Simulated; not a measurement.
This run on RhPb needs a look.

Contents of input.yaml:

```yaml
crystal:
  lattice:
    - [5.678, 0.0, 0.0]
    - [-2.839, 4.9172922427, 0.0]
    - [0.0, 0.0, 4.428]
  atoms:
    - { symbol: Pb, position: [0.0, 0.0, 0.0] }
    - { symbol: Pb, position: [0.6666666667, 0.3333333333, 0.5] }
    - { symbol: Pb, position: [0.3333333333, 0.6666666667, 0.5] }
    - { symbol: Rh, position: [0.0, 0.5, 0.0] }
    - { symbol: Rh, position: [0.5, 0.5, 0.0] }
    - { symbol: Rh, position: [0.5, 0.0, 0.0] }
hamiltonian:
  xc: r2scan
  pseudopotentials: { kind: paw }
kpoints:
  mp_grid: { grid: [6, 5, 7] }
scf:
  occupations: { method: fermi_dirac, width: 0.05 }
  max_iter: 75
output:
  forces: true
  stress: true
  eigenvalues: true
relax:
  f_tol: 0.01
  max_steps: 40
  cell: { stress_tol: 0.05 }
```

Potentials or basis: built-in PAW.

Run with:

```console
$ dft run input.yaml --threads 2 --pin off --max-ram 5632MiB --backend cpu --events-out ev --progress --plain --runs-dir out
```

Output:

```text
Warning: crystal.symmetry: narrowed to the stabiliser of the k-point mesh — unitary ops 24 → 4; excluded 20 operations that carry a point of the 6×5×7 mesh (shift [0, 0, 0]) off the mesh (the run samples exactly the mesh kpoints.mp_grid names, as under crystal.symmetry.detect: false, and its converged state has the mesh's symmetry, not the crystal's; ε∞, the Born charges and the force constants of a linear response (`dielectric:` by the response, `phonons.method: dfpt`) are averaged over those of the crystal's operations that the state keeps within a tolerance, where `mesh_tensors`, `unaveraged_element` or `gamma_mean_max_change_ev_ang2` stands beside them; a row that `dielectric.field_direction` solves alone is averaged likewise, with nothing beside; a Γ-centred mesh of equal divisions is mapped onto itself by every operation and keeps the whole group, as does a half-shifted one under kpoints.further_shifts: images)
Warning: RAYON_NUM_THREADS=2 ignored (pool sized by the plan → 2); use --threads N
The last accepted step is kept in <dir> (removed where the run ends without a failure and the disk answers)
Engine: dft, x86_64-unknown-linux-gnu
Pseudopotentials: kind: paw
Pseudopotential: Pb, paw, valence charge 14, recommended cutoff 500 eV (meta_gga), Pb.paw
Pseudopotential: Rh, paw, valence charge 17, recommended cutoff 500 eV (meta_gga), Rh.paw
Functional definition: r2SCAN
  parameter k0 = 0.174
  parameter k1 = 0.065
  parameter a1 = 4.9479
  exchange = r2scan_x(k0 = k0, k1 = k1, a1 = a1)
  correlation = r2scan_c
[... 128 lines left out ...]
  max |Σ_I F_I| component: 1.08e-19 eV/Å
--- Stress (GPa, compression-positive) ---
        0.005453      -0.003082       0.000000
       -0.003082       0.005079       0.000000
        0.000000       0.000000       0.012957
  P = ⅓ Tr σ = 0.0078 GPa (0.078 kbar)
[... 5 lines left out ...]
--- Relaxed structure (5 steps of the walk, 4 accepted, 1 SCFs on fresh bases) ---
  F+E_penalty+E_count = -55009.28815640 eV   max|allowed force component| = 8.221e-4 eV/Å   (the final SCF, on the basis selected at the relaxed cell)
  cell:  # Å, volume = 125.6427 Å³
    - [5.708767455593899, 0.0010704892666336294, 0.0]
    - [-2.8534566568975666, 4.943535781187648, 0.0]
    - [0.0, 0.0, 4.451538168598711]
  atoms:
    - { symbol: Pb, position: [6.824279232720742e-21, 9.18698509069687e-22, 0.0] }
    - { symbol: Pb, position: [0.66670365474837, 0.3333572000529237, 0.49999999999999994] }
    - { symbol: Pb, position: [0.33329634525163016, 0.6666427999470763, 0.49999999999999994] }
    - { symbol: Rh, position: [0.0, 0.49999999999999994, 0.0] }
    - { symbol: Rh, position: [0.5, 0.4999999999999999, 0.0] }
    - { symbol: Rh, position: [0.5, -1.3552527156068805e-20, 0.0] }
```

Problem. Diagnose the run.

Solution. The run converged. The input holds a flaw that was put in on purpose: a mesh that breaks the symmetry (kpoints.mp_grid.grid = 6 × 5 × 7). The program doesn't stop on it, so the numbers can't be trusted though the run ends normally.

Of two timed runs behind this (r2SCAN cell relaxation; inputs of 6 atoms), the shorter took 36 s of wall time and the longer 89 s, on 2 threads of Intel Xeon 6975P-C (Granite Rapids). The hosts were shared with other jobs. The program was a development build.
